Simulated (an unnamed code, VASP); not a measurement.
# InHO2 in VASP and in the unnamed code

The input INCAR:

```
SYSTEM = InHO2
PREC = Accurate ; ENCUT = 520
EDIFF = 1E-8 ; ISMEAR = -1
SIGMA = 0.02 ; LREAL = .FALSE.
LASPH = .TRUE. ; NELM = 100
ALGO = Normal ; ISIF = 2
LWAVE = .FALSE. ; LCHARG = .FALSE.
METAGGA = R2SCAN ; LMIXTAU = .TRUE.
LEFG = .TRUE. ; NBANDS = 66
```

KPOINTS

```
Automatic mesh
0
G
  4 4 4
  0 0 0
```

POSCAR

```
InHO2
1.0
    5.3935120000      0.0000000000      0.0000000000
    0.0000000000      5.3935120000      0.0000000000
    0.0000000000      0.0000000000      5.3935120000
In H O
4 4 8
Direct
    0.5000000000      0.5000000000      0.0000000000
    0.5000000000      0.0000000000      0.5000000000
    0.0000000000      0.5000000000      0.5000000000
    0.0000000000      0.0000000000      0.0000000000
    0.0000000000      0.0000000000      0.5000000000
    0.0000000000      0.5000000000      0.0000000000
    0.5000000000      0.0000000000      0.0000000000
    0.5000000000      0.5000000000      0.5000000000
    0.1300420000      0.8699580000      0.3699580000
    0.8699580000      0.3699580000      0.1300420000
    0.3699580000      0.1300420000      0.8699580000
    0.6300420000      0.6300420000      0.6300420000
    0.8699580000      0.1300420000      0.6300420000
    0.1300420000      0.6300420000      0.8699580000
    0.6300420000      0.8699580000      0.1300420000
    0.3699580000      0.3699580000      0.3699580000
```

Input for the unnamed code:

```yaml
crystal:
  lattice:
    - [5.393512, 0.0, 0.0]
    - [0.0, 5.393512, 0.0]
    - [0.0, 0.0, 5.393512]
  atoms:
    - { symbol: In, position: [0.5, 0.5, 0.0] }
    - { symbol: In, position: [0.5, 0.0, 0.5] }
    - { symbol: In, position: [0.0, 0.5, 0.5] }
    - { symbol: In, position: [0.0, 0.0, 0.0] }
    - { symbol: H, position: [0.0, 0.0, 0.5] }
    - { symbol: H, position: [0.0, 0.5, 0.0] }
    - { symbol: H, position: [0.5, 0.0, 0.0] }
    - { symbol: H, position: [0.5, 0.5, 0.5] }
    - { symbol: O, position: [0.130042, 0.869958, 0.369958] }
    - { symbol: O, position: [0.869958, 0.369958, 0.130042] }
    - { symbol: O, position: [0.369958, 0.130042, 0.869958] }
    - { symbol: O, position: [0.630042, 0.630042, 0.630042] }
    - { symbol: O, position: [0.869958, 0.130042, 0.630042] }
    - { symbol: O, position: [0.130042, 0.630042, 0.869958] }
    - { symbol: O, position: [0.630042, 0.869958, 0.130042] }
    - { symbol: O, position: [0.369958, 0.369958, 0.369958] }
kpoints:
  mp_grid: { grid: [4, 4, 4] }
scf:
  occupations: { method: fermi_dirac, width: 0.02 }
hamiltonian:
  xc: r2scan
  pseudopotentials: { kind: paw }
output:
  forces: true
  stress: true
  populations: true
  efg:
    quadrupole_moments_barn: { In: 0.772, H: 0.00285783, O: -0.02558 }
    contact_densities: true
```

Alike in both runs: task electric field gradients; functional r2SCAN; k mesh 4 × 4 × 4; occupations fermi-dirac, width 0.02 eV; no spin polarisation.

|  | VASP | unnamed code |
| --- | --- | --- |
| version | VASP 6.6.1 | unnamed code |
| potentials or method | VASP PAW PBE potentials, release 64 (In_d, H, O) | plane-wave PAW, scalar-relativistic |
| plane-wave cutoff (eV) | 520 | 500 |
| valence electrons in the cell | 104 | 104 |

|  | VASP | unnamed code | unnamed code less VASP |
| --- | --- | --- | --- |
| gap on the k mesh at the Fermi level (eV) | 2.09 | 2.08 | -0.016 |
| pressure (GPa) | -6.2 | -6.9 | -0.74 |
| rms of the force components (eV/Å) | 0.016 | 0.021 | +0.0056 |
| Vzz of the field gradient on the site that differs most (V/Å²) | 45.2 | 54.0 | +8.86 |

Atom by atom the forces differ by 0.006 eV/Å (rms over components). The functional is the same, so the differences come from potentials, cutoffs and numerics. The unnamed code warned: «gradients_without_spin_orbit».

Caveats: the PAW data sets were made with another functional, which shifts forces and pressure a little (VASP); spin-orbit coupling is left out, which moves the levels of the heavy elements. A k mesh can miss the band edges. r2SCAN opens gaps a little over a GGA but as a rule still falls short of measured ones.

Run times:

- unnamed code: 14 s of wall time on 1 thread of an AMD EPYC 7R13 (Zen 3), started by `dft run input.yaml --threads 1 --pin off --max-ram 2560MiB --backend cpu --events-out ev --progress --plain --runs-dir out`.

Each time is that of a single run on a shared host, so it is rough. A time includes anything else that the run computed. The unnamed code was a development build. These times show the scale of the cost.
